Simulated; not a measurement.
Computed with DFT PBE+D3(BJ), scalar-relativistic, plane waves, PAW. Settings: cutoff 420 eV, Γ-centred meshes spaced at most about 0.3 Å⁻¹, and about 0.25 Å⁻¹ or finer for metals (2π included), Gaussian smearing. No spin polarisation.

Temperature and zero-point effects are left out.

Compare these two cells of PdS₂, each relaxed at this level.

A.

```cif
data_structure
_symmetry_space_group_name_H-M 'P-6m2'
_symmetry_Int_Tables_number 187
_cell_length_a 3.5879
_cell_length_b 3.5879
_cell_length_c 4.8980
_cell_angle_alpha 90.000
_cell_angle_beta 90.000
_cell_angle_gamma 120.000
_cell_volume 54.61
loop_
_atom_site_label
_atom_site_type_symbol
_atom_site_symmetry_multiplicity
_atom_site_Wyckoff_symbol
_atom_site_fract_x
_atom_site_fract_y
_atom_site_fract_z
_atom_site_occupancy
Pd1 Pd 1 b 0.00000 0.00000 0.50000 1
S1 S 2 i 0.66667 0.33333 0.79564 1
```

B.

```cif
data_structure
_symmetry_space_group_name_H-M 'Pbca'
_symmetry_Int_Tables_number 61
_cell_length_a 5.5212
_cell_length_b 5.5838
_cell_length_c 7.0990
_cell_angle_alpha 90.000
_cell_angle_beta 90.000
_cell_angle_gamma 90.000
_cell_volume 218.85
loop_
_atom_site_label
_atom_site_type_symbol
_atom_site_symmetry_multiplicity
_atom_site_Wyckoff_symbol
_atom_site_fract_x
_atom_site_fract_y
_atom_site_fract_z
_atom_site_occupancy
Pd1 Pd 4 a 0.00000 0.00000 0.00000 1
S1 S 8 c 0.10518 0.10971 0.41356 1
```

Question: Which is lower in energy, and by how much?

Answer: B is lower, by 241 meV/atom. A has space group P-6m2 (No. 187), 18.2 Å³/atom and no gap on its mesh; B has space group Pbca (No. 61), 18.2 Å³/atom and no gap. Counting S atoms around Pd (those within 1.25 times the shortest such distance or 1.15 times the sum of covalent radii), A has Pd 6 and B has Pd 4. A and B both hold S–S pairs. Origin: A, invented; B, reached from a cell as deposited in COD, among other starts. Shaken at random and relaxed again, A came back. Checks on A: imaginary modes on a 2×2×2 q mesh (to 30i cm⁻¹).

Cells without such a test can be saddle points.
